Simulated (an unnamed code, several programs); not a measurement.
Lu2SeO2 (P-3m1) from a database of computed structures, relaxed with PBE in the unnamed code (plane waves, PAW): the symmetry is P-3m1 (No. 164, trigonal); conventional cell a = 3.768 Å, c = 6.733 Å, 16.55 Å³ an atom. Around Lu lie 4 O at 2.25 Å and 3 Se at 2.93 Å; around Se lie 6 Lu at 2.93 Å; around O lie 4 Lu at 2.25 Å. The cell was then scaled with its shape and fractional coordinates held, which makes it stiffer than a relaxed compression. Calculated for a static, non-magnetic cell.

```csv
V (Å³/atom),E (meV/atom)
15.562,25.67
16.555,0.00
17.052,5.43
17.548,20.67
```

Task: Pass a cubic E = c₀ + c₁u + c₂u² + c₃u³, with u = V − 16.679 Å³, through these points.

Result: c₀ = 0.34, c₁ = +5.554, c₂ = 22.610, c₃ = -2.3879 (meV and Å³).

Task: Where is the minimum, and what bulk modulus follows?

Result: dE/du = 0 at u = -0.121, so V₀ = 16.56 Å³. B = V₀ d²E/dV² = 16.56 × (2c₂ + 6c₃u) = 16.56 × 46.946 = 777 meV/Å³, and 1 meV/Å³ is 0.16022 GPa: 125 GPa. A third-order Birch-Murnaghan fit to all five points gives 16.56 Å³ and 123 GPa.

Task: Predict the energy and the pressure at the withheld volume, 16.058 Å³.

Result: With u = -0.621: E ≈ 6.18 meV and P = −dE/dV ≈ +4.05 GPa. The run gives 6.13 meV and, from its stress, +4.02 GPa.

Time and hardware: 5 of the runs behind this (PBE single point; inputs of 5 atoms) needed 3.1 s of wall time each, on 2 threads of Arm Neoverse V2. Launch command: `dft run input.yaml --threads 2 --pin off --max-ram 3686MiB --backend cpu --events-out ev --progress --plain --runs-dir out`. The hosts were shared, so the times are rough. The unnamed code was a development build.
